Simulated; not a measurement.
Runs of the program on LiCl. Symmetry: Fm-3m, No. 225, cubic system. The conventional cell has a = 5.130 Å, b = 5.130 Å, c = 5.130 Å, α = 90.00°, β = 90.00°, γ = 90.00°. Cl (site symmetry m-3m) has 6 Li at 2.56 Å as nearest neighbours. Around Li (site symmetry m-3m) lie 6 Cl at 2.56 Å.

| level | gap on the mesh (eV) | pressure (GPa) | relaxed volume (Å³/atom) |
| --- | --- | --- | --- |
| RPBE+D3(BJ) | 7.18 | 0.0 | 13.49 |
| BLYP | 6.13 | 0.0 | (b) |
| revPBE+D4 | 6.63 | 0.0 | 16.56 |
| PBEsol | 6.36 | 0.0 | (c) |
| RPBE | 6.18 | 0.0 | (a) |

Alike in all rows: task relaxation of cell and atoms; potentials or basis all-electron LAPW, scalar-relativistic; no spin polarisation; cell relaxed; k mesh 9 × 9 × 9; smearing fermi-dirac 0.05 eV; basis error allowed 0.001 eV/atom.

**Question.** Fill in the values left out.

**Answer.** (a) 18.19; (b) 17.90; (c) 16.21.

Caveats: an odd mesh through Γ misses points on the zone boundary, where band edges often lie; the volume moved by over 15 % (some runs); the volume moved by -20 % from the deposited cell, more than functionals usually miss (some runs).

Runs at the PBE level aren't shown here.

Time and hardware: 5 timed runs behind this (inputs of 2 atoms) took 5.8 to 10 s of wall time each (median 7.9 s), on one thread of Arm Neoverse V2 or Intel Xeon Platinum 8259CL (Skylake/Cascade Lake). The hosts were shared, so the times are rough. The program was a development build.
